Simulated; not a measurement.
LaSe:

```
La Se
1.0
     0.00000    3.03000    3.03000
     3.03000    0.00000    3.03000
     3.03000    3.03000    0.00000
La Se
1 1
Cartesian
  0.0000 0.0000 0.0000
  3.0300 3.0300 3.0300
```

```yaml
Program: an electronic-structure code
Task: relaxation of cell and atoms
Functional: PBEsol0
Potentials_or_basis: built-in PAW
Cutoff: "420 eV (not typed: the program's choice for these potentials)"
k_mesh: 4 × 4 × 4
Occupations: fermi-dirac, width 0.05 eV
Spin: no spin polarisation
```

At the start: volume 27.82 Å³/atom.

**Question.** Where does the relaxation end?

**Answer.** It ends after 4 steps and the volume is 27.27 Å³/atom (-2.0 %); space group Fm-3m (No. 225, to 0.05 Å).

The path:
```csv
step,energy change (eV),largest force (eV/Å),volume (Å³)
1,0.0000,0.0000,55.64
2,-0.0054,0.0000,54.59
3,-0.0054,0.0000,54.55
4,-0.0053,0.0000,54.55
```

Final structure:
```
La Se
1.0
     0.00000    3.01011    3.01011
     3.01011    0.00000    3.01011
     3.01011    3.01011    0.00000
La Se
1 1
Direct
  0.00000 0.00000 0.00000
  0.50000 0.50000 0.50000
```

Caveat: the k mesh is coarse (spacing up to 0.45 Å⁻¹), so the values aren't converged, least of all with exact exchange; the magnetic or orbital state may not be the lowest; the plane-wave basis is chosen anew once the cell has moved, so the energies of steps on either side of that aren't comparable; the PAW data sets come from PBE, with cores solved anew for the run's functional, which leaves a small shift of forces and pressure.

Timing: the PBEsol0 cell relaxation behind this (2 atoms in its input) took 48 s of wall time on 2 threads of Intel Xeon Platinum 8488C (Sapphire Rapids), with a peak memory of 0.9 GiB. Launch command: `dft run input.yaml --threads 2 --pin off --max-ram 5632MiB --backend cpu --events-out ev --progress --plain --runs-dir out`. The host was shared with other jobs. The program was a development build.
